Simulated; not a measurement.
**Calculated gradients around a point defect for TiO2 with Sn replacing Ti**

Defect: Sn replacing Ti, neutral cell, 36 atoms; a supercell of TiO2 (rutile type, P4_2/mnm) built from a COD entry, with the ions relaxed around the defect (PBE).

```cif
data_Ti11SnO24
_symmetry_space_group_name_H-M 'Pmmm'
_symmetry_Int_Tables_number 47
_cell_length_a 6.4944
_cell_length_b 6.4944
_cell_length_c 8.8722
_cell_angle_alpha 90.000
_cell_angle_beta 90.000
_cell_angle_gamma 90.000
loop_
_atom_site_label
_atom_site_type_symbol
_atom_site_symmetry_multiplicity
_atom_site_Wyckoff_symbol
_atom_site_fract_x
_atom_site_fract_y
_atom_site_fract_z
Sn Sn 1 a 0.0000 0.0000 0.0000
Ti2 Ti 2 q 0.0000 0.0000 0.3380
Ti4 Ti 1 f 0.5000 0.5000 0.0000
Ti5 Ti 2 t 0.5000 0.5000 0.3336
Ti7 Ti 2 s 0.5000 0.0000 0.1697
Ti8 Ti 1 d 0.5000 0.0000 0.5000
Ti10 Ti 2 r 0.0000 0.5000 0.1677
Ti11 Ti 1 g 0.0000 0.5000 0.5000
O13 O 2 i 0.3112 0.0000 0.0000
O14 O 4 w 0.3043 0.0000 0.3340
O16 O 2 k 0.8050 0.5000 0.0000
O17 O 4 x 0.8033 0.5000 0.3355
O19 O 4 v 0.5000 0.3045 0.1668
O20 O 2 p 0.5000 0.3035 0.5000
O22 O 4 u 0.0000 0.7980 0.1767
O23 O 2 n 0.0000 0.8043 0.5000
```

One atom of each set is listed.

The numbers come from a DFT calculation (PBE, plane waves and PAW, scalar-relativistic, 420 eV cutoff, Γ-centred 3×3×2 k-points, Fermi–Dirac smearing 0.01 eV).

Conventions: |V_zz| ≥ |V_yy| ≥ |V_xx|, η = (V_xx − V_yy)/V_zz, C_Q = eQV_zz/h.

Moments used: Q(17O) = -25.58 mb; Q(47Ti) = 302.0 mb. A dash for C_Q marks nuclei without such a moment.

The last gradient column comes from a run on the pure host: its own cell of 6 atoms at the same lattice, PBE, 7×7×11 k-points, ions relaxed with PBE. Small differences can come from the two k-meshes. Its pressure is 5 GPa.

Question: List the sites by distance from the defect with their parameters.

Answer: The run is not spin-polarised.

```tsv
site	atoms alike	distance (Å)	V_zz (10²¹ V/m²)	η	C_Q (MHz)	V_zz (η) in the pure host
Sn	1	0.00	3.96	0.25	–	Ti -1.99 (0.09)
O13	2	2.02	5.80	0.62	-3.59	2.39 (1.00)
O22	4	2.04	4.68	0.89	-2.89	2.39 (1.00)
Ti2	2	3.00	2.27	0.87	16.6	-1.99 (0.09)
O16	2	3.49	2.29	0.83	-1.42	2.39 (1.00)
O14	4	3.56	-2.54	0.93	1.57	2.39 (1.00)
Ti8	1	5.50	-1.78	0.04	-13.0	-1.99 (0.09)
O20	2	5.84	-2.56	0.93	1.59	2.39 (1.00)
```

The nearest sites are listed, then the nearest (where missing) and the farthest of each element: 8 of 16 sites, with |V_zz| up to 2.66 on the others.

Against the pure host, among the host's own atoms, the gradient tensor moves most on O22 at 2.04 Å, by 3.83 along its most changed direction (V_zz from 2.39 to 4.68, now along another axis); on O20, the farthest listed (5.84 Å), it moves by 0.17. On O22, Ti2, O14 and O20 the largest value lies along another axis than in the host, so the two V_zz can't be compared directly.

The impurity has 6 O at 2.02–2.04 Å. Its isomer shift, from the density at the nucleus and a line fitted to measured compounds (rms miss 0.12 mm/s), is -0.02 mm/s against SnO₂, with ΔE_Q = -0.33 mm/s.

The defect repeats with the cell of 36 atoms, so it feels its images. O16, Ti8 and O20 lie about as near to a second image as to the first, so V_zz and η there (zeros too) aren't those beside a lone defect. The relaxation keeps the site symmetry mmm of the start, so the impurity can't leave its site; a start off the site could end lower. Without spin–orbit coupling (the program notes it for Sn) the gradients can shift by some per cent, and by up to a factor of two, as the program warns. The cell keeps the host's lattice, and with the defect in it the PBE pressure is 9 GPa. Where η is near 1 the sign of V_zz means little.

The relaxation (6 steps) took 5 min of wall time (5 min of CPU time) and 1 GiB at its peak, on 1 thread of Arm Neoverse V1 (aarch64; 8 cores open to the job, memory cap 3.0 GiB, no GPU), a shared host with a load of 1.2 a core.
